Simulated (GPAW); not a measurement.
Crystal: CrB2.

```xyz
3
Lattice="2.9700 0.0000 0.0000 -1.4850 2.5721 0.0000 0.0000 0.0000 3.0700" Properties=species:S:1:pos:R:3 pbc="T T T"
Cr    0.0000    0.0000    0.0000
B     1.4850    0.8574    1.5350
B     0.0000    1.7147    1.5350
```

Base run:

- Program: GPAW 26.7.0
- Functional: PBEsol
- Potentials or basis: PAW data sets generated in the run's folder for this functional
- Cutoff: 800 eV
- Basis: pw
- k mesh: 8 × 8 × 6
- Occupations: fermi-dirac, width 0.05 eV
- Spin: collinear spin, ferromagnetic start
- Starting moments: [3.0, 0.0, 0.0] μB
- Hubbard terms: Cr d U = 6 eV

Its results: pressure 28.0 GPa; net moment 2.96 μB per cell; site moments Cr +3.19; B -0.07 μB.

The run is repeated on the same cell with these changes: hubbard terms from Cr d U = 6 eV to Cr d U = 2 eV. What comes out?

Pressure 4.4 GPa; net moment 2.22 μB per cell; site moments Cr +2.32; B -0.04 μB.

Caveats: a cell with one magnetic atom can't hold antiferromagnetic order, which such compounds often take; the U is typed as a test and isn't derived for this compound; the pressure on the cell as given is tens of GPa (some runs).

Not every run made on this cell is shown here.

Time and hardware: of two timed runs behind this (PBEsol+U band structure; inputs of 3 atoms), the shorter took 57 s of wall time and the longer 58 s, on one thread of Arm Neoverse V2. The hosts were shared with other jobs.
